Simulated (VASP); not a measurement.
Set up this calculation in VASP 6.6.1, as the native input.

| Item | Value |
| --- | --- |
| Task | single point |
| Functional | PBEsol |
| Potentials or basis | VASP PAW PBE potentials, release 64 (S, Zr_sv) |
| Cutoff | 520 eV |
| k mesh | 6 × 6 × 1 |
| Occupations | fermi-dirac, width 0.05 eV |
| Spin | no spin polarisation |
| Hubbard terms | Zr d U = 3 eV |
| Dipole correction | yes |
| Further INCAR settings | ALGO = Normal; EDIFF = 1e-06; NBANDS = 46 |

The structure of ZrS lies in POSCAR:

```
ZrS
1.0
    3.5500000000      0.0000000000      0.0000000000
    0.0000000000      3.5500000000      0.0000000000
    0.0000000000      0.0000000000     25.2222000000
S Zr
4 4
Direct
    0.0000000000      0.5000000000      0.2973570902
    0.5000000000      0.0000000000      0.4524664779
    0.0000000000      0.5000000000      0.5475335221
    0.5000000000      0.0000000000      0.7026429098
    0.5000000000      0.0000000000      0.3273782620
    0.0000000000      0.5000000000      0.4224453061
    0.5000000000      0.0000000000      0.5775546939
    0.0000000000      0.5000000000      0.6726217380
```

One way to write it, as run:

INCAR

```
ALGO = Normal ; DIPOL = 0.5 0.5 0.500
EDIFF = 1E-6 ; ENCUT = 520
GGA = PS ; IDIPOL = 3
ISIF = 2 ; ISMEAR = -1
LASPH = True ; LCHARG = False
LDAU = True ; LDAUJ = 0 0
LDAUL = -1 2 ; LDAUPRINT = 1
LDAUTYPE = 2 ; LDAUU = 0 3
LDIPOL = True ; LMAXMIX = 4
LREAL = False ; LWAVE = False
NBANDS = 46 ; NELM = 60
PREC = Accurate ; SIGMA = 0.05
```

KPOINTS

```
k-points
0
Gamma
  6 6 1
```

Potentials or basis: VASP PAW PBE potentials, release 64 (S, Zr_sv).

Command:

```bash
$ cat potpaw_PBE.64/S/POTCAR potpaw_PBE.64/Zr_sv/POTCAR > POTCAR
$ mpirun -np 1 vasp_std > vasp.out
```

It gave:

```
Largest force          : 1.108 eV/Å
Band gap on the k mesh : none (metal or under the smearing width)
```

Caveat: the PAW data sets were made with another functional, which shifts forces and pressure a little; U without spin polarisation on a metal has little footing.

Wall time 5.8 min on 1 thread of Intel(R) Xeon(R) Platinum 8375C CPU @ 2.90GHz (Ice Lake) (shared host), peak memory 0.4 GiB.
